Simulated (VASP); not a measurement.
# What a plain VASP input misses: self-consistent run

Plain means here: the program's defaults. The error is the difference from a run with the tightest settings of the same material.

| Material | Functional | Tolerance | Levels at the zone centre: error (eV) | Worst error over its tolerance |
|---|---|---|---|---|
| LiBr (molecule in box) | PBE | levels at the zone centre within 0.01 eV | 0.002 | 0.15 |
| ZnS (F-43m) | AM05 | levels at the zone centre within 0.05 eV | 0.012 | 0.24 |
| As (sheet) | PBE | levels at the zone centre within 0.01 eV | 0.009 | 0.89 |
| KMgF₃ (Pm-3m) | PBE | levels at the zone centre within 0.05 eV | 0.030 | 0.61 |
| Si (Fd-3m) | r2SCAN | levels at the zone centre within 0.01 eV | 0.007 | 0.71 |
| MgI₂ (P-3m1) | PBE | levels at the zone centre within 0.01 eV | 0.004 | 0.39 |
| RbCl (Fm-3m) | RPBE | levels at the zone centre within 0.01 eV | 0.003 | 0.28 |

All 7 plain inputs meet the tolerance here.

Run times: 7 timed runs behind this (inputs of 2 to 5 atoms) took 3.7 to 33 min of wall time each (median 7.8 min), on one MPI rank of various AMD EPYC and Intel Xeon processors. The hosts were shared, so the times are rough.
